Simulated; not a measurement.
# AlAs (F-43m): single point with B3LYP+D4

Aim: the single point of AlAs with B3LYP+D4.

Program: an electronic-structure code. These are calculated values, not measurements. Logs are shortened: lines on timing, memory, paths and dates and some standing lists are left out, and cuts for length are marked.

### 1 The cell of the first run

It takes space group F-43m (No. 216, cubic). Conventional cell: a = 5.506 Å, b = 5.506 Å, c = 5.506 Å, α = 90.00°, β = 90.00°, γ = 90.00°. Around As (site symmetry -43m) lie 4 Al at 2.38 Å. Around Al (site symmetry -43m) lie 4 As at 2.38 Å.

### 2 Single point, B3LYP+D4 (volume scaled by 0.92)

File input.yaml:

```yaml
crystal:
  lattice:
    - [0.0, 2.7528154137, 2.7528154137]
    - [2.7528154137, 0.0, 2.7528154137]
    - [2.7528154137, 2.7528154137, 0.0]
  atoms:
    - { symbol: As, position: [0.75, 0.75, 0.75] }
    - { symbol: Al, position: [0.0, 0.0, 0.0] }
hamiltonian:
  xc: b3lyp
  pseudopotentials: { kind: paw }
  dispersion: d4
kpoints:
  mp_grid: { grid: [4, 4, 4] }
scf:
  occupations: { method: fermi_dirac, width: 0.1 }
output:
  forces: true
  stress: true
  eigenvalues: true
```

Potentials or basis: built-in PAW.

Started as:

```console
$ dft run input.yaml --threads 2 --pin off --max-ram 5632MiB --backend cpu --events-out ev --progress --plain --runs-dir out
```

Standard output:

```text
Warning: output.stress: scf.convergence.dr2_threshold = 1e-7 eV (the SCF's general default) is looser than the 2e-10 eV advised for a printed stress (1e-10 eV for each atom of the cell: 2). What an SCF threshold leaves in a stress goes as its square root, and in the free energy as the threshold itself, and one threshold admits the most on a small cell: of the crystals measured, under no hybrid functional and no lock of the moments, on runs that ended without the residual-converged pass, on stresses that held no estimate of that error, the worst erred by over 100 MPa in a component at 1e-7 eV an atom and by under 5 at 1e-10. Set scf.convergence.dr2_threshold to 2e-10 eV or tighter. The threshold is an SCF's pass mark: one that does not reach it within its budget of iterations ends unconverged, or closes short of it on a stop that the run arms, and scf.convergence.dr2_threshold's page says what that costs each kind of run
Warning: output.stress: scf.exx.energy_threshold = 1e-6 eV is looser than the 2e-8 eV advised for a stress under a hybrid functional (1e-8 eV for each atom of the cell: 2). Every SCF of the exchange loop can meet its threshold on dr2 while the loop round them stops early: no threshold on dr2 bounds what that leaves in the stress. Set scf.exx.energy_threshold to 2e-8 eV or tighter. The threshold is the loop's pass mark: a loop that does not reach it within its budget of cycles ends unconverged, and scf.exx.energy_threshold's page has the law
Warning: RAYON_NUM_THREADS=2 ignored (pool sized by the plan → 2); use --threads N
Engine: dft, aarch64-unknown-linux-gnu
Pseudopotentials: kind: paw
Pseudopotential: As, paw, valence charge 15, recommended cutoff 420 eV (normal), As.paw
Pseudopotential: Al, paw, valence charge 3, recommended cutoff 420 eV (normal), Al.paw
Functional definition: B3LYP
  parameter a0 = 0.2
  parameter ax = 0.72
  parameter ac = 0.81
  exchange = (1 - a0 - ax)*slater_x + ax*b88_x + a0*exact_x
  correlation = (1 - ac)*vwn_rpa_c + ac*lyp_c
Crystal: 2 atoms, lattice volume = 41.722 Å³
Basis set: ecut = 420 eV, 869 PW (Γ), exchange–correlation on 54×54×54 points (8 copies of the dense FFT grid, shifted against one another)
Bands: 13, of which v1, the nominal top of the filled ones, is band 9 counted from 1 (8 counted from 0)
Symmetry: 24 space group operations
Space group: F-43m (ITA 216), of the structure as read, at distance tolerance 3.5e-5 Å
k-points: 8 of 64 (time reversal used)
Non-local potential: As, projectors of the file, l = 0: 2, l = 1: 2, l = 2: 3, l = 3: 1
Non-local potential: Al, projectors of the file, l = 0: 2, l = 1: 2, l = 2: 1
PAW form: soft (Blöchl's): semilocal exchange-correlation on the pseudo side does not see the compensation charge
PAW frozen core: As, regenerated for the run's functional, and the local potential with it (the file was generated under x = pbe(κ = 0.804, μ = 0.2195149727645171), c = pbe(β = 0.06672455060314922))
PAW frozen core: Al, regenerated for the run's functional, and the local potential with it (the file was generated under x = pbe(κ = 0.804, μ = 0.2195149727645171), c = pbe(β = 0.06672455060314922))
PAW one-centre angular grid: As, 590 points (default); XC on 64 Gauss nodes
PAW one-centre angular grid: Al, 110 points (default); XC on 64 Gauss nodes
Initial density: superposition of atomic densities (neutral atoms: chi_scale 0, normalization atom), corrected by the library's trained network
Initial wavefunctions: pseudopotential atomic-orbital guess
Functional: x = 0.1 slater + 0.9 b88, c = 0.19 vwn_rpa + 0.81 lyp, warm-up for x = 0.08 slater + 0.72 b88 + 0.2 exact, c = 0.19 vwn_rpa + 0.81 lyp
SCF iter   1: F=—  HF=-5406.917821 eV  |F-HF|=—  |Δ(HF+E_count)|=         —  Δρ=6.86e-3  dr2=2.84e-2  ethr=1.77e-3  ⟨swp⟩=6.6  Hψ=470  notcnv=0
preconditioner: auto → none  [insulator: Δε(μ)=1.632 eV  Ē_g=10.424 eV  σ=0.100 eV  W_gap=1.00  n_scr=14 (ndim 8)  ℏωp=16.3 eV  f_vac=0.001  D(μ)=0.00/eV (n_scr^D=0)]
iter 2 solved again at ethr=8.57e-6 eV; its pass at ethr=1.58e-4 eV (dr2=1.54e-3 eV) is discarded
SCF iter   2: F=—  HF=-5406.907542 eV  |F-HF|=—  |Δ(HF+E_count)|=   1.03e-2  Δρ=1.73e-3  dr2=1.58e-3  ethr=8.57e-6  ⟨swp⟩=2.4  Hψ=441  notcnv=0
SCF iter   3: F=-5406.906737 eV  HF=-5406.906800 eV  |F-HF|=6.24e-5  |Δ(HF+E_count)|=   7.42e-4  Δρ=4.33e-4  dr2=1.08e-4  ethr=8.57e-6  ⟨swp⟩=3.0  Hψ=223  notcnv=0
[... 18 lines left out ...]
SCF iter   2: F=—  HF=-5409.190502 eV  |F-HF|=—  |Δ(HF+E_count)|=   6.39e-8  Δρ=9.35e-6  dr2=4.29e-8  ethr=1.13e-9  ⟨swp⟩=4.0  Hψ=334  notcnv=0
SCF iter   3: F=—  HF=-5409.190502 eV  |F-HF|=—  |Δ(HF+E_count)|=   1.63e-8  Δρ=2.98e-6  dr2=1.59e-8  ethr=1.67e-10  ⟨swp⟩=3.9  Hψ=268  notcnv=0
SCF iter   4: F=-5409.190503 eV  HF=-5409.190503 eV  |F-HF|=1.96e-9  |Δ(HF+E_count)|=   9.86e-8  Δρ=2.95e-6  dr2=2.94e-9  ethr=2.50e-11  ⟨swp⟩=4.0  Hψ=311  notcnv=0
SCF 3 converged in 4 iterations: F = -5409.190503 eV  dr2 = 2.94e-9
  Residual-converged pass: ⟨swp⟩=2.6  Hψ=185  notcnv=0  max |occ|·‖R‖ = 2.0e-6 eV (tolerance 2.4e-6 eV)  dr2=2.94e-9  dr2_onsite=7.24e-10  max |Δocc| = 1.4e-14
hybrid outer 2: dexx = +1.386e-7 eV, tail = 1.19e-8 eV, Δε = 1.98e-3 eV (about 1.08e-4 eV left of the loop's levels)
hybrid SCF converged: 2 outer / 10 inner (+3 warm-up), last move |dexx| = 1.39e-7 eV, tail = 1.19e-8 eV
Stability not checked: this state was not tested for a lower state beside it, because the functional holds exact exchange (a hybrid, or Hartree-Fock), whose exchange loop this test does not read (fock_operator; see scf.lower_state_search)
Free energy (F): -5409.190503 eV
Frozen-core exchange: fock
Harris-Foulkes:  -5409.190503 eV  (|F-HF|=1.96e-9)
Internal energy: -5409.190502 eV  (E = F + TS)
E sigma→0 (E₀):  -5409.190502 eV
Entropy (-TS):   -0.000001 eV (-0.000 meV/atom)
Fermi energy:    8.199097 eV
--- Per-component energies (eV) ---
  E_band       = -287.811324
  E_kinetic    = 130.562743
  E_local      = -2054.048658  (includes V_loc(G=0)·N_el)
  E_nonlocal   = -661.279215
  E_hartree    = 1111.478092
  E_xc         = -98.320997
  E_vxc        = -88.995348  (∫ρ·V_xc dr)
  E_exx        = -58.176471  (= α·E_x^exact, valence–valence)
  E_paw        = -2280.480815  (= ΣΔE_a)
  E_vpaw       = 279.345322  (= ΣTr[D̂ρ^β])
  E_aug_tail   = 0.000004  (compensation charges beyond the density's cutoff)
  E_ewald      = -1497.381030
  E_disp       = -1.194591  (pairwise vdW)
  E_core_change = -0.349562  (= ΣΔE_core)
  E_smearing   = -0.000001  (= −TS)
  E_closure    = 0.000001  (closes the sum)
  Σ components = -5409.190503   (vs F -5409.190503, Δ=0.00e0)
--- Forces (eV/Å), atoms counted from 1 ---
  atom   1  As     0.00000000     0.00000000    -0.00000000
  atom   2  Al    -0.00000000     0.00000000    -0.00000000
  max |Σ_I F_I| component: 2.20e-16 eV/Å
--- Stress (GPa, compression-positive) ---
        6.520209       0.000000      -0.000000
       -0.000000       6.520209       0.000000
       -0.000000       0.000000       6.520209
  P = ⅓ Tr σ = 6.5202 GPa (65.202 kbar)
--- Band table (eV; the first three rows and the last of 8) ---
  k-point 0: bands = ["-30.1236", "-30.1236", "-30.1236", "-30.1090", "-30.1090", "-6.4789", "6.8809", "6.8809", "6.8809", "11.0072", "12.7191", "12.7191", "12.7191"]
  k-point 1: bands = ["-30.1233", "-30.1229", "-30.1229", "-30.1088", "-30.1088", "-5.7869", "3.1484", "6.3451", "6.3451", "11.2088", "13.3934", "13.3934", "15.4003"]
  k-point 2: bands = ["-30.1230", "-30.1223", "-30.1223", "-30.1086", "-30.1086", "-4.7421", "0.5176", "5.9424", "5.9424", "10.6609", "13.0611", "13.0611", "16.4736"]
  k-point 7: bands = ["-30.1231", "-30.1224", "-30.1208", "-30.1091", "-30.1081", "-4.0154", "1.1552", "3.2100", "3.6731", "12.6451", "14.4219", "14.4487", "14.5110"]
```

It took 6.3 s on 2 threads of Arm Neoverse V2, shared host; peak memory 0.56 GiB.

Results:

- Free energy: -5409.1905 eV
- Pressure: 6.5 GPa
- Band gap on the k mesh: 2.63 eV, indirect (least direct gap 4.13 eV)

Caveat: the k mesh is coarse (spacing up to 0.49 Å⁻¹), so the values aren't converged, least of all with exact exchange; the PAW data sets come from PBE, with cores solved anew for the run's functional, which leaves a small shift of forces and pressure; the thresholds are loose for stress.
